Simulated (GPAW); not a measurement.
# MnAu (Pm-3m) in GPAW: single point with BLYP

Aim: the single point of MnAu with BLYP.

Everything below comes from runs of GPAW 26.7.0. Logs are shortened: lines on timing, memory, paths and dates and some standing lists are left out, and cuts for length are marked. The log counts tension as positive stress, the text compression.

**1. The crystal as given**

The structure is cubic, space group Pm-3m (No. 221). The conventional cell has a = 3.208 Å, b = 3.208 Å, c = 3.208 Å, α = 90.00°, β = 90.00°, γ = 90.00°. Au (site symmetry m-3m) has 8 Mn at 2.78 Å as nearest neighbours. Mn (site symmetry m-3m) has 8 Au at 2.78 Å as nearest neighbours.

The cell comes from a database or a generator and needn't be the stable form of this composition.

**2. Single point, BLYP, collinear spin, ferromagnetic start**

Contents of run.py:

```python
from ase.dft.bandgap import bandgap
from ase.io import read, write
from ase.units import GPa
from gpaw import GPAW, PW, setup_paths

setup_paths.insert(0, '.')

atoms = read('MnAu.cif')
atoms.set_initial_magnetic_moments([0.0, 4.0])

calc = GPAW(mode=PW(450),
            xc='BLYP',
            kpts={'size': (7, 7, 7), 'gamma': True},
            occupations={'name': 'fermi-dirac', 'width': 0.05},
            nbands=26,
            convergence={'density': 1e-05, 'energy': 1e-05},
            eigensolver={'name': 'davidson', 'niter': 2},
            maxiter=80,
            txt='gpaw.txt')
atoms.calc = calc
energy = atoms.get_potential_energy()
forces = atoms.get_forces()
stress = atoms.get_stress()
calc.write('gs.gpw')
write('result.traj', atoms)
print(f'Energy: {energy:.6f} eV')
print('Forces (eV/A):')
print(forces.round(4))
print('Stress (GPa):', (stress / GPa).round(3))
print('Moments:', calc.get_magnetic_moments().round(3))
print('Fermi level:', round(calc.get_fermi_level(), 4), 'eV')
print(f'Gap: {bandgap(calc)[0]:.4f} eV, direct: {bandgap(calc, direct=True)[0]:.4f} eV')
```

Contents of MnAu.cif:

```cif
data_MnAu
_cell_length_a 3.20775807
_cell_length_b 3.20775807
_cell_length_c 3.20775807
_cell_angle_alpha 90.00000000
_cell_angle_beta 90.00000000
_cell_angle_gamma 90.00000000
_space_group_name_H-M_alt 'P1'
_space_group_name_Hall 'P 1'
_space_group_IT_number 1
loop_
_space_group_symop_operation_xyz
'x,y,z'
loop_
_atom_site_label
_atom_site_type_symbol
_atom_site_symmetry_multiplicity
_atom_site_Wyckoff_symbol
_atom_site_fract_x
_atom_site_fract_y
_atom_site_fract_z
_atom_site_occupancy
Au1 Au 1 a 0.0000000000 0.0000000000 0.0000000000 1
Mn1 Mn 1 a 0.5000000000 0.5000000000 0.5000000000 1
```

Potentials or basis: PAW data sets generated in the run's folder for this functional, pw.

Command:

```console
> gpaw-setup -f BLYP Au Mn
> OMP_NUM_THREADS=1 python run.py
```

gpaw.txt:

```text
__  _  _
 | _ |_)|_||  |
 |__||  | ||/\| - 26.7.0

Input parameters:
  mode=PW(ecut=450.00000000000006),
  convergence={'density': 1e-05, 'energy': 1e-05},
  eigensolver=Davidson(niter=2),
  kpts=MonkhorstPack(size=(7, 7, 7), gamma=True),
  maxiter=80,
  nbands=26,
  occupations=Occupations(name='fermi-dirac', width=0.05),
  xc=XC(name='BLYP')

Diagonalizing LCAO Hamiltonian
Converting LCAO to pw mode
   .-------.
  /|       |
 * |       |
 | |  Mn   |
 | .-------.
 |/       /
 Au------*

Atoms  # Å, Bohr magnetons
|   | symbol |        x |        y |        z |    initial magnetic moments |
|---|--------|----------|----------|----------|-----------------------------|
| 0 |     Au | 0.000000 | 0.000000 | 0.000000 | ( 0.0000,  0.0000,  0.0000) |
| 1 |     Mn | 1.603879 | 1.603879 | 1.603879 | ( 0.0000,  0.0000,  4.0000) |

Unit cell  # Å
| periodic |        x |        y |        z |  lengths |    angles |
|----------|----------|----------|----------|----------|-----------|
|      yes | 3.207758 | 0.000000 | 0.000000 | 3.207758 | 90.000000 |
|      yes | 0.000000 | 3.207758 | 0.000000 | 3.207758 | 90.000000 |
|      yes | 0.000000 | 0.000000 | 3.207758 | 3.207758 | 90.000000 |

Number of symmetries: 48
Symmetry operations  # r_c * U_cc + t_c -> r_c
|    | kind |            matrix            |
|----|------|------------------------------|
|  0 |  E   |  1, 0, 0,  0, 1, 0,  0, 0, 1 |
|  1 |  σ   |  1, 0, 0,  0, 1, 0,  0, 0,-1 |
|  2 |  σ   |  1, 0, 0,  0, 0, 1,  0, 1, 0 |
|  3 |  C4  |  1, 0, 0,  0, 0, 1,  0,-1, 0 |
|  4 |  C4  |  1, 0, 0,  0, 0,-1,  0, 1, 0 |
|  5 |  σ   |  1, 0, 0,  0, 0,-1,  0,-1, 0 |
|  6 |  σ   |  1, 0, 0,  0,-1, 0,  0, 0, 1 |
|  7 |  C2  |  1, 0, 0,  0,-1, 0,  0, 0,-1 |
|  8 |  σ   |  0, 1, 0,  1, 0, 0,  0, 0, 1 |
|  9 |  C2  |  0, 1, 0,  1, 0, 0,  0, 0,-1 |
| 10 |  C3  |  0, 1, 0,  0, 0, 1,  1, 0, 0 |
| 11 |  S6  |  0, 1, 0,  0, 0, 1, -1, 0, 0 |
| 12 |  S6  |  0, 1, 0,  0, 0,-1,  1, 0, 0 |
| 13 |  C3  |  0, 1, 0,  0, 0,-1, -1, 0, 0 |
| 14 |  C4  |  0, 1, 0, -1, 0, 0,  0, 0, 1 |
| 15 |  S4  |  0, 1, 0, -1, 0, 0,  0, 0,-1 |
| 16 |  C3  |  0, 0, 1,  1, 0, 0,  0, 1, 0 |
| 17 |  S6  |  0, 0, 1,  1, 0, 0,  0,-1, 0 |
| 18 |  σ   |  0, 0, 1,  0, 1, 0,  1, 0, 0 |
| 19 |  C4  |  0, 0, 1,  0, 1, 0, -1, 0, 0 |
| 20 |  C2  |  0, 0, 1,  0,-1, 0,  1, 0, 0 |
| 21 |  S4  |  0, 0, 1,  0,-1, 0, -1, 0, 0 |
| 22 |  S6  |  0, 0, 1, -1, 0, 0,  0, 1, 0 |
| 23 |  C3  |  0, 0, 1, -1, 0, 0,  0,-1, 0 |
| 24 |  S6  |  0, 0,-1,  1, 0, 0,  0, 1, 0 |
| 25 |  C3  |  0, 0,-1,  1, 0, 0,  0,-1, 0 |
| 26 |  C4  |  0, 0,-1,  0, 1, 0,  1, 0, 0 |
| 27 |  σ   |  0, 0,-1,  0, 1, 0, -1, 0, 0 |
| 28 |  S4  |  0, 0,-1,  0,-1, 0,  1, 0, 0 |
| 29 |  C2  |  0, 0,-1,  0,-1, 0, -1, 0, 0 |
| 30 |  C3  |  0, 0,-1, -1, 0, 0,  0, 1, 0 |
| 31 |  S6  |  0, 0,-1, -1, 0, 0,  0,-1, 0 |
| 32 |  C4  |  0,-1, 0,  1, 0, 0,  0, 0, 1 |
| 33 |  S4  |  0,-1, 0,  1, 0, 0,  0, 0,-1 |
| 34 |  S6  |  0,-1, 0,  0, 0, 1,  1, 0, 0 |
| 35 |  C3  |  0,-1, 0,  0, 0, 1, -1, 0, 0 |
| 36 |  C3  |  0,-1, 0,  0, 0,-1,  1, 0, 0 |
| 37 |  S6  |  0,-1, 0,  0, 0,-1, -1, 0, 0 |
| 38 |  σ   |  0,-1, 0, -1, 0, 0,  0, 0, 1 |
| 39 |  C2  |  0,-1, 0, -1, 0, 0,  0, 0,-1 |
| 40 |  σ   | -1, 0, 0,  0, 1, 0,  0, 0, 1 |
| 41 |  C2  | -1, 0, 0,  0, 1, 0,  0, 0,-1 |
| 42 |  C2  | -1, 0, 0,  0, 0, 1,  0, 1, 0 |
| 43 |  S4  | -1, 0, 0,  0, 0, 1,  0,-1, 0 |
| 44 |  S4  | -1, 0, 0,  0, 0,-1,  0, 1, 0 |
| 45 |  C2  | -1, 0, 0,  0, 0,-1,  0,-1, 0 |
| 46 |  C2  | -1, 0, 0,  0,-1, 0,  0, 0, 1 |
| 47 |  i   | -1, 0, 0,  0,-1, 0,  0, 0,-1 |

BZ-sampling:
  Number of BZ points: 343
  Number of IBZ points: 20

  Monkhorst-Pack size: [7, 7, 7]
  Monkhorst-Pack shift: [0, 0, 0]

K-points  # in reciprocal-cell coordinates
|     |                                coordinates |     weight |
|-----|--------------------------------------------|------------|
|   0 | (  0.00000000,   0.00000000,   0.00000000) | 0.00291545 |
|   1 | (  0.14285714,   0.00000000,   0.00000000) | 0.01749271 |
|   2 | (  0.14285714,   0.14285714,   0.00000000) | 0.03498542 |
|   3 | (  0.14285714,   0.14285714,   0.14285714) | 0.02332362 |
|   4 | (  0.28571429,   0.00000000,   0.00000000) | 0.01749271 |
|   5 | (  0.28571429,   0.14285714,   0.00000000) | 0.06997085 |
|   6 | (  0.28571429,   0.14285714,   0.14285714) | 0.06997085 |
|   7 | (  0.28571429,   0.28571429,   0.00000000) | 0.03498542 |
|   8 | (  0.28571429,   0.28571429,   0.14285714) | 0.06997085 |
|   9 | (  0.28571429,   0.28571429,   0.28571429) | 0.02332362 |
| ... |                                            |            |
|  19 | (  0.42857143,   0.42857143,   0.42857143) | 0.02332362 |

Plane wave coefficients: 739
Cutoff: 450.00000000000006 eV

Spin-components: 2 (collinear spins)
Bands:           26
Projectors:      12
Spin-degeneracy: 1
Datatype:        complex128

Density:
  Valence electrons: 26.0
  Components: 2
  Grid points: [16 16 16]
  Charge: 0.0  # |e|

Potential:
  Grid points: [16 16 16]

species:
  Au:
    name:    Gold
    Z:       79.0
    valence: 11
    core:    68
    charge:  0.0  # [|e|]
    compensation charges:
      type: gauss
      rc: 0.42  # [Å]
      lmax: 2
    cutoffs:
      filter: 2.33  # [Å]
      core: 2.81  # [Å]
    projectors
    | kind |    occ | energy [eV] | rcut [Å] |
    |------|--------|-------------|----------|
    |   6s |  1.000 |      -5.742 |    1.323 |
    |   6p |  0.000 |      -0.830 |    1.323 |
    |   5d | 10.000 |      -6.779 |    1.323 |
    |    s |        |      21.470 |    1.323 |
    |    p |        |      26.381 |    1.323 |
    |    d |        |      20.433 |    1.323 |

    Using partial waves for Au as LCAO basis

  Mn:
    name:    Manganese
    Z:       25.0
    valence: 15
    core:    10
    charge:  0.0  # [|e|]
    compensation charges:
      type: gauss
      rc: 0.38  # [Å]
      lmax: 2
    cutoffs:
      filter: 2.14  # [Å]
      core: 0.86  # [Å]
    projectors
    | kind |    occ | energy [eV] | rcut [Å] |
    |------|--------|-------------|----------|
    |   3s |  2.000 |     -85.567 |    1.275 |
    |   4s |  2.000 |      -5.022 |    1.275 |
    |   3p |  6.000 |     -54.386 |    1.281 |
    |   4p |  0.000 |      -1.299 |    1.281 |
    |   3d |  5.000 |      -6.663 |    1.138 |
    |    d |        |      20.548 |    1.138 |

    Using partial waves for Mn as LCAO basis

Reference energy: -548148.244248  # eV

eigensolver:
  Davidson
  Converge bands: occupied
  niter=2

density mixing:
  MSR1-Mixer
  Pratt-step length: 0.05
  Maximum mixing coefficient: 0.75
  Old densities: 10
  SVD Regularization: 0.005
  Good broyden scale: 1.0
  Trust region scale: 1.0
  Backstep threshold: 4.0
  History deletion threshold: 6.0
  Fourier metric: weight=20.0, sigma=0.015

occupation numbers:
  Fermi-Dirac:
    width: 0.0500  # eV

poisson solver:
  ecut: 3600.0000000000005  # eV

xc functional:
  name: BLYP with 2 nearest neighbor stencil

convergence criteria:
- Maximum integral of absolute [dens]ity change: 1e-05 electrons / valence electron
- Maximum [total energy] change in last 3 cyles: 1e-05 eV / valence electron
- Maximum integral of absolute [eigenst]ate change: 4e-08 eV^2 / valence electron
maximum number of iterations: 80

SCF iterations
|iter     | |      energy | eigst |  dens |  magmom |
|---------|-|-------------|-------|-------|---------|
|iter:   1| |  -12.483665 | -0.13 |       |  +4.0040|
|iter:   2| |  -11.477875 | -1.53 | -0.89 |  +3.9813|
|iter:   3| |  -10.876338 | -2.27 | -1.09 |  +3.9488|
|iter:   4| |  -10.787727 | -2.69 | -1.39 |  +3.9585|
|iter:   5| |  -10.792994 | -3.51 | -1.67 |  +3.9889|
|iter:   6| |  -10.803062 | -3.21 | -1.87 |  +4.0518|
|iter:   7| |  -10.803761 | -4.36 | -2.54 |  +4.0715|
|iter:   8| |  -10.803999 | -5.17 | -2.90 |  +4.0930|
|iter:   9| |  -10.803958c| -5.89 | -3.13 |  +4.0985|
|iter:  10| |  -10.803948c| -7.02 | -3.60 |  +4.1007|
|iter:  11| |  -10.803946c| -8.18c| -4.41 |  +4.1006|
|iter:  12| |  -10.803946c| -8.99c| -4.73 |  +4.1004|
|iter:  13| |  -10.803946c| -9.79c| -5.44c|  +4.1004|

Converged in 13 steps
Energy contributions relative to reference atoms: (reference = -548148.244248)

Energy contributions:
  Kinetic:           7.363098
  Coulomb:          -6.463329
  Zero:              0.266435
  External:          0.000000
  Xc:              -11.962845
  Entropy:          -0.014610
  Spinorbit:         0.000000
  ----------------------------
  Free energy:     -10.811251
  Extrapolated:    -10.803946

dipole moment: (-11.167068, -11.167068, -11.167068)  # |e|*Ang

Total magnetic moment: (0.000000, 0.000000, 4.100362)

Local magnetic moments
|        x |        y |        z |
|----------|----------|----------|
| 0.000000 | 0.000000 | 0.106573 |  # Au   0
| 0.000000 | 0.000000 | 3.772844 |  # Mn   1

Fermi level: 9.345
Eigenvalues  # (at kpt = [0.000, 0.000, 0.000])
| band index |      eig [eV] | occ [0-1] |      eig [eV] | occ [0-1] |
|------------|---------------|-----------|---------------|-----------|
|          0 |       -71.823 |     1.000 |       -67.677 |     1.000 |
|        ... |               |           |               |           |
|          5 |         3.048 |     1.000 |         3.351 |     1.000 |
|          6 |         3.048 |     1.000 |         3.351 |     1.000 |
|          7 |         4.923 |     1.000 |         5.277 |     1.000 |
|          8 |         4.923 |     1.000 |         5.277 |     1.000 |
|          9 |         4.923 |     1.000 |         5.277 |     1.000 |
|         10 |         6.967 |     1.000 |        10.076 |     0.000 |
|         11 |         6.967 |     1.000 |        10.076 |     0.000 |
|         12 |         7.881 |     1.000 |        11.023 |     0.000 |
|         13 |         7.881 |     1.000 |        11.023 |     0.000 |
|         14 |         7.881 |     1.000 |        11.023 |     0.000 |
|         15 |        15.702 |     0.000 |        16.071 |     0.000 |
|         16 |        15.702 |     0.000 |        16.071 |     0.000 |
|         17 |        15.702 |     0.000 |        16.071 |     0.000 |
|         18 |        20.769 |     0.000 |        21.846 |     0.000 |
|         19 |        23.056 |     0.000 |        24.120 |     0.000 |
|        ... |               |           |               |           |
|         25 |        33.272 |     0.000 |        34.253 |     0.000 |

No gap
No difference between direct/indirect transitions

Forces  # eV/Ang
|        x |        y |        z |
|----------|----------|----------|
|  0.00000 |  0.00000 |  0.00000 |  # Au   0
| -0.00000 | -0.00000 | -0.00000 |  # Mn   1

Stress tensor  # eV/Ang^3
|         x |         y |         z |
|-----------|-----------|-----------|
| -0.049261 |  0.000000 |  0.000000 |
|  0.000000 | -0.049261 |  0.000000 |
|  0.000000 |  0.000000 | -0.049261 |

# Writing to gs.gpw (mode='')
```

Run time: 14 s. Hardware: 1 thread of Intel Xeon Platinum 8488C (Sapphire Rapids), shared host; peak memory 0.15 GiB.

Results:

```
Free energy            : -10.8113 eV
Pressure               : 7.9 GPa
Band gap on the k mesh : none (metal or under the smearing width)
Net moment             : 4.10 μB per cell
Site moments           : Au +0.11; Mn +3.77 μB
```

Levels at points of the mesh, in eV from the Fermi level:
Spin up:
| k point | band 11 | band 12 | band 13 | band 14 | band 15 | band 16 | band 17 | band 18 | band 19 | band 20 |
| --- | --- | --- | --- | --- | --- | --- | --- | --- | --- | --- |
| (0.00, 0.00, 0.00) | -2.38 | -2.38 | -1.46 | -1.46 | -1.46 | 6.36 | 6.36 | 6.36 | 11.42 | 13.71 |
Spin down:
| k point | band 9 | band 10 | band 11 | band 12 | band 13 | band 14 |
| --- | --- | --- | --- | --- | --- | --- |
| (0.00, 0.00, 0.00) | -4.07 | -4.07 | 0.73 | 0.73 | 1.68 | 1.68 |

Caveat: with these Cu and Au data sets, volumes or pressures lay over 1.5 % or 2 GPa off other programs in two to four cells of ten; the cutoff is short for stress and forces, so pressures can be off by a GPa or more.
